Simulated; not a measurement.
# CsSnBr3 (Pnma) by several functionals

All numbers come from an electronic-structure code. Calculated for a static, non-magnetic cell.

Structure: a 20-atom cell of CsSnBr3 (Pnma) from a materials database, at its r2SCAN minimum. It is orthorhombic, Pnma (No. 62); a = 8.248 Å, b = 11.663 Å, c = 8.144 Å in the conventional setting, 39.17 Å³ an atom. Around Cs lie 9 Br at 3.74–4.43 Å; around Sn lie 6 Br at 2.94–2.95 Å; around Br lie 2 Sn at 2.95 Å and 3 Cs at 3.75–4.43 Å; around Br lie 2 Sn at 2.94 Å and 3 Cs at 3.74–3.99 Å.

```cif
data_structure
_symmetry_space_group_name_H-M 'Pnma'
_symmetry_Int_Tables_number 62
_cell_length_a 8.2485
_cell_length_b 11.6632
_cell_length_c 8.1437
_cell_angle_alpha 90.000
_cell_angle_beta 90.000
_cell_angle_gamma 90.000
_cell_volume 783.46
loop_
_atom_site_label
_atom_site_type_symbol
_atom_site_symmetry_multiplicity
_atom_site_Wyckoff_symbol
_atom_site_fract_x
_atom_site_fract_y
_atom_site_fract_z
_atom_site_occupancy
Cs1 Cs 4 c 0.45849 0.25000 0.51092 1
Sn1 Sn 4 b 0.00000 0.50000 0.50000 1
Br1 Br 4 c 0.99661 0.75000 0.55243 1
Br2 Br 8 d 0.21429 0.02627 0.78646 1
```

Relaxed lattice by functional, symmetry kept:
```json
{"functional": "PBE", "k mesh": "4×2×4", "a (Å)": "8.355", "b (Å)": "11.770", "c (Å)": "8.228", "volume (Å³/atom)": "40.46"}
{"functional": "r2SCAN", "k mesh": "4×2×4", "a (Å)": "8.248", "b (Å)": "11.663", "c (Å)": "8.144", "volume (Å³/atom)": "39.17"}
```

Gaps on the r2SCAN cell, each the least over its mesh and the special points:
```csv
level,k mesh,gap (eV),kind,edges,least direct gap (eV)
PBE,4×2×4,0.81,direct,Γ,0.81
PBE+SOC,4×2×4,0.49,direct,Γ,0.49
r2SCAN,4×2×4,1.00,direct,Γ,1.00
HSE06,2×2×2,1.29,direct,Γ,1.29
PBE0,2×2×2,1.90,direct,Γ,1.90
```
PBE, PBE+SOC: smearing of 0.02 eV; the others have fixed occupations.
Wave cutoffs: 420 eV, 500 eV (r2SCAN).

The HSE06 gap is direct at Γ: 1.29 eV. Spin-orbit coupling changes the PBE gap by -0.32 eV, to 0.49 eV.

r2SCAN covers 39 % of the step from PBE to HSE06. For gaps to 0.1 eV, spin-orbit coupling (up to 0.32 eV here) has to be included. Among these functionals the gap stays direct.

Only the levels marked +SOC include spin-orbit coupling.

The meshes of the hybrids are coarse, so their gaps aren't converged to the digits shown.

Timing: 7 timed runs behind this (inputs of 20 atoms) took 6.1 to 95 s of wall time each (median 14 s), on one NVIDIA H100 GPU, with 4 threads of AMD EPYC 7R13 (Zen 3). For example: PBE band structure, 6.1 s; r2SCAN single point, 7.2 s; PBE relaxation, 14 s; r2SCAN relaxation, 19 s; HSE06 single point, 79 s; PBE0 single point, 95 s. Each time covers all that its run computed. The hosts were shared, so the times are rough. The program was a development build.
